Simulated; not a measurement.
Input, command and steps of a relaxation.

```yaml
crystal:
  lattice:
    - [4.016993223, 0.0, 0.0]
    - [-2.0084966115, 3.4788181779, 0.0]
    - [0.0, 0.0, 7.0914864182]
  atoms:
    - { symbol: In, position: [0.6666666667, 0.3333333333, 0.5041754709] }
    - { symbol: In, position: [0.3333333333, 0.6666666667, 0.0041754709] }
    - { symbol: P, position: [0.6666666667, 0.3333333333, 0.8708255291] }
    - { symbol: P, position: [0.3333333333, 0.6666666667, 0.3708255291] }
basis:
  ecutwfc: 420
kpoints:
  mp_grid: { grid: [12, 12, 6] }
hamiltonian:
  xc: pbe
scf:
  occupations: { method: gaussian, width: 0.02 }
output:
  forces: true
  stress: true
  eigenvalues: true
relax:
  adjacent_minimum: "off"
  f_tol: 0.008
  max_steps: 40
  cell: { stress_tol: 0.015, fix: [a, b, gamma] }
```

```bash
dft run input.yaml --threads 1 --pin off --max-ram 2560MiB --backend cpu --events-out ev --progress --plain --runs-dir out
```

Level of theory: DFT PBE, scalar-relativistic, plane waves, PAW.

Of 5 frames 4 are shown, positions in Å and forces in eV/Å; the SCF threshold varies from step to step. Steps run on the plane waves of an earlier cell, with a Pulay correction in the pressure. The basis is chosen afresh for the last frame, the zero of the energies, and at times for earlier ones too; energy and pressure step there, also at an unchanged geometry.

```xyz
4
Lattice="4.0170 0.0000 0.0000 -2.0085 3.4788 0.0000 0.0000 0.0000 7.0915" Properties=species:S:1:pos:R:3:forces:R:3 pbc="T T T" step=1 free_energy_over_end_meV_per_atom=2.19 pressure_GPa=4.58
In    2.0085    1.1596    3.5754    0.0000    0.0000    0.2570
In    0.0000    2.3192    0.0296    0.0000    0.0000    0.2570
P     2.0085    1.1596    6.1754    0.0000    0.0000   -0.2570
P     0.0000    2.3192    2.6297    0.0000    0.0000   -0.2570
4
Lattice="4.0170 0.0000 0.0000 -2.0085 3.4788 0.0000 0.0000 0.0000 7.0734" Properties=species:S:1:pos:R:3:forces:R:3 pbc="T T T" step=2 free_energy_over_end_meV_per_atom=-0.01 pressure_GPa=4.53
In    2.0085    1.1596    3.5821    0.0000    0.0000   -0.0084
In    0.0000    2.3192    0.0454    0.0000    0.0000   -0.0084
P     2.0085    1.1596    6.1438    0.0000    0.0000    0.0085
P     0.0000    2.3192    2.6071    0.0000    0.0000    0.0085
4
Lattice="4.0170 0.0000 0.0000 -2.0085 3.4788 0.0000 0.0000 0.0000 7.0797" Properties=species:S:1:pos:R:3:forces:R:3 pbc="T T T" step=3 free_energy_over_end_meV_per_atom=-0.01 pressure_GPa=4.46
In    2.0085    1.1596    3.5852    0.0000    0.0000    0.0002
In    0.0000    2.3192    0.0453    0.0000    0.0000    0.0002
P     2.0085    1.1596    6.1494    0.0000    0.0000   -0.0002
P     0.0000    2.3192    2.6096    0.0000    0.0000   -0.0002
4
Lattice="4.0170 0.0000 0.0000 -2.0085 3.4788 0.0000 0.0000 0.0000 7.0783" Properties=species:S:1:pos:R:3:forces:R:3 pbc="T T T" step=5 free_energy_over_end_meV_per_atom=0.00 pressure_GPa=4.48
In    2.0085    1.1596    3.5844    0.0000    0.0000    0.0000
In    0.0000    2.3192    0.0452    0.0000    0.0000    0.0000
P     2.0085    1.1596    6.1483    0.0000    0.0000    0.0000
P     0.0000    2.3192    2.6091    0.0000    0.0000    0.0000
```

Time: 69 s on 1 thread of Intel(R) Xeon(R) Platinum 8259CL CPU @ 2.50GHz (Skylake/Cascade Lake) (shared host), peak memory 0.49 GiB.